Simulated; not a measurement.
# Bi2Pd (I4/mmm): equation of state

An exercise on one series of results from a longer session: the logs are not shown, and one member is left open.

Computed with an electronic-structure code (DFT PBE, scalar-relativistic, plane waves, PAW, unless a step's input says otherwise).

## The structure to begin with

Symmetry: I4/mmm, No. 139, tetragonal system. The conventional cell has a = 3.420 Å, b = 3.420 Å, c = 13.101 Å, α = 90.00°, β = 90.00°, γ = 90.00°. Around Bi (site symmetry 4mm) lie 4 Pd at 3.00 Å and 5 Bi at 3.42 to 3.54 Å. Pd (site symmetry 4/mmm) has 8 Bi at 3.00 Å and 4 Pd at 3.42 Å as nearest neighbours.

As a file:

```
Bi Pd
1.0
    -1.70980    1.70980    6.55031
     1.70980   -1.70980    6.55031
     1.70980    1.70980   -6.55031
Bi Pd
2 1
Direct
  0.36479 0.36479 0.00000
  0.63521 0.63521 0.00000
  0.00000 0.00000 0.00000
```

An earlier run at PBE left this cell at 25.532 Å³/atom and -0.01 GPa (16×16×16 mesh).

Volume factors to run: 0.980, 1.020, 0.960, 1.040.

Set-up of the first run:

input.yaml reads:

```yaml
crystal:
  lattice:
    - [-1.6983257279, 1.6983257279, 6.5063439561]
    - [1.6983257279, -1.6983257279, 6.5063439561]
    - [1.6983257279, 1.6983257279, -6.5063439561]
  atoms:
    - { symbol: Bi, position: [0.3647892729, 0.3647892729, 0.0] }
    - { symbol: Bi, position: [0.6352107271, 0.6352107271, 0.0] }
    - { symbol: Pd, position: [0.0, 0.0, 0.0] }
basis:
  ecutwfc: 420
  ecutrho_ratio: 4
kpoints:
  mp_grid: { grid: [16, 16, 16] }
hamiltonian:
  xc: pbe
scf:
  occupations: { method: gaussian, width: 0.05 }
output:
  forces: true
  stress: true
  eigenvalues: true
relax:
  f_tol: 0.01
  max_steps: 40
  cell: { stress_tol: 0.1, fix: [volume] }
```

On the command line:

```bash
$ dft run input.yaml --threads 2 --pin off --max-ram 5120MiB --backend cpu --events-out ev --progress --plain --runs-dir out
```

Among the steps run: Volume × 0.980; Volume × 1.020; Volume × 0.960; At 1.040 of the relaxed volume.

One table of the session follows, with a row left open; its other results are not shown here.

It belongs to the step «The fit». 

```
volume (Å³/atom)  energy (meV/atom)  pressure (GPa)
          24.511               7.49            2.47
          25.022               1.75            1.13
          25.532               0.00           -0.01
          26.043                  ?               ?
          26.554               6.01           -1.76
```

**Question.** Estimate the row for volume (Å³/atom) = 26.043.

Worked estimate for «energy (meV/atom)». A straight line through the neighbours (25.532, 0.00) and (26.554, 6.01) gives 0.00 + (6.01 − 0.00) × (26.043 − 25.532) / (26.554 − 25.532) = 3.00; a parabola fitted to 3 rows on both sides gives 1.42.

**Answer.** energy (meV/atom): 1.62; pressure (GPa): -0.99. In «energy (meV/atom)» the line misses by +1.38 and the parabola by -0.20.

Wall time of the runs with 3 atoms in the input, where recorded: PBE fixed-volume relaxation (4 runs), 84 to 86 s each; PBE single point, 1.7 min. They ran on 2 threads of Arm Neoverse V1. Each time covers all that its run computed. The hosts were shared with other jobs. The program was a development build.
